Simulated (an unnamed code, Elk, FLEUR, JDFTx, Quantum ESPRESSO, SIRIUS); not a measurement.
## HfC: programs and potentials compared

```
CELL_PARAMETERS angstrom
0.00000 2.32500 2.32500
2.32500 0.00000 2.32500
2.32500 2.32500 0.00000
ATOMIC_POSITIONS crystal
Hf 0.50000 0.50000 0.50000
C 0.00000 0.00000 0.00000
```

Alike in all runs: task equation of state; functional LDA; k mesh 10 × 10 × 10; occupations fermi-dirac, width 0.05 eV; no spin polarisation; no spin-orbit coupling. LDA stands for any of its common fits.

```json
{"program and potentials": "Quantum ESPRESSO, GBRV 1.5 LDA", "plane-wave cutoff (eV)": "612", "notes": "-", "equilibrium volume (Å³/atom)": "12.00", "bulk modulus (GPa)": "265.2"}
{"program and potentials": "JDFTx, PseudoDojo-SR-LDA-0.4.1-standard", "plane-wave cutoff (eV)": "1116", "notes": "-", "equilibrium volume (Å³/atom)": "11.87", "bulk modulus (GPa)": "267.6"}
{"program and potentials": "Quantum ESPRESSO, PseudoDojo 0.4.1 SR LDA standard", "plane-wave cutoff (eV)": "1116", "notes": "-", "equilibrium volume (Å³/atom)": "11.87", "bulk modulus (GPa)": "267.6"}
{"program and potentials": "SIRIUS, all-electron FP-LAPW, apw+lo standard", "plane-wave cutoff (eV)": "-", "notes": "-", "equilibrium volume (Å³/atom)": "11.96", "bulk modulus (GPa)": "260.5"}
{"program and potentials": "unnamed code, all-electron LAPW, scalar-relativistic", "plane-wave cutoff (eV)": "-", "notes": "-", "equilibrium volume (Å³/atom)": "11.96", "bulk modulus (GPa)": "261.4"}
{"program and potentials": "Elk, all-electron APW+lo, large basis", "plane-wave cutoff (eV)": "-", "notes": "-", "equilibrium volume (Å³/atom)": "11.96", "bulk modulus (GPa)": "261.3"}
{"program and potentials": "FLEUR, all-electron, FLAPW", "plane-wave cutoff (eV)": "-", "notes": "-", "equilibrium volume (Å³/atom)": "11.95", "bulk modulus (GPa)": "261.2"}
```

The equilibrium volume spans 11.87 (Quantum ESPRESSO, PseudoDojo 0.4.1 SR LDA standard) to 12.00 Å³/atom (Quantum ESPRESSO, GBRV 1.5 LDA), with all-electron results at 11.95 to 11.96. The bulk modulus spans 260.5 (SIRIUS, all-electron FP-LAPW, apw+lo standard) to 267.6 GPa (JDFTx, PseudoDojo-SR-LDA-0.4.1-standard), with all-electron results at 260.5 to 261.4.

The functional is the same throughout but for its coding, so the spread measures potentials, basis and numerics; runs on potential files found faulty are left out.

Wall time with 2 atoms in the input: LDA equation of state in the unnamed code, 2.9 min on one thread. The hosts were shared with other jobs. The unnamed code was a development build. The version of Quantum ESPRESSO was 7.5.
